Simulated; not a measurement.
# EuFe2As2: the effect of starting spin order

The system is EuFe2As2.

```xyz
5
Lattice="0.0000 2.7773 6.0295 2.7492 0.0000 6.0295 2.7492 2.7773 0.0000" Properties=species:S:1:pos:R:3 pbc="T T T"
Eu    0.0000    0.0000    0.0000
As    2.7492    2.7773    7.6792
As    2.7492    2.7773    4.3798
Fe    1.3746    1.3886    3.0147
Fe    4.1237    4.1659    9.0442
```

Alike in all runs:

```yaml
Program: an electronic-structure code
Task: single point
Functional: PBEsol
Potentials_or_basis: built-in PAW
Cutoff: "420 eV (not typed: the program's choice for these potentials)"
k_mesh: 7 × 7 × 7
Occupations: fermi-dirac, width 0.05 eV
```

| starting spin order | spin | starting moments | energy over the lowest run (meV/atom) | final net moment (μB) | final largest site moment (μB) |
| --- | --- | --- | --- | --- | --- |
| spin off | no spin polarisation | - | ? | ? | ? |
| fm | collinear spin, ferromagnetic start | [7.0, 0.0, 0.0, 3.0, 3.0] μB | 6.9 | 8.30 | 6.76 |
| afm | collinear spin, antiferromagnetic start | [7.0, 0.0, 0.0, -3.0, 3.0] μB | 0.0 | 7.02 | 6.76 |
| ferri | collinear spin, ferrimagnetic start | [7.0, 0.0, 0.0, -1.5, 3.0] μB | 0.0 | 7.02 | 6.76 |
| random | collinear spin, random start | [-1.26, 0.0, 0.0, -0.24, -1.01] μB | 0.0 | -7.02 | 6.76 |
| ferromagnetic start, larger moments | collinear spin, ferromagnetic start | [8.5, 0.0, 0.0, 4.5, 4.5] μB | 0.0 | 7.02 | 6.76 |

Question: What does the run with starting spin order spin off give?

Answer: Energy over the lowest run 1423.7 meV/atom; final net moment 0.00 μB; final largest site moment 0.00 μB.

Caveats: the starting moments weren't kept (some runs).

Cost: 6 timed runs behind this (PBEsol single point; inputs of 5 atoms) needed 11 s to 4.3 min of wall time each (median 1.8 min), on 2 threads of Arm Neoverse V2. Launch command: `dft run input.yaml --threads 2 --pin off --max-ram 5632MiB --backend cpu --events-out ev --progress --plain --runs-dir out`. The hosts were shared, so the times are rough. The program was a development build.
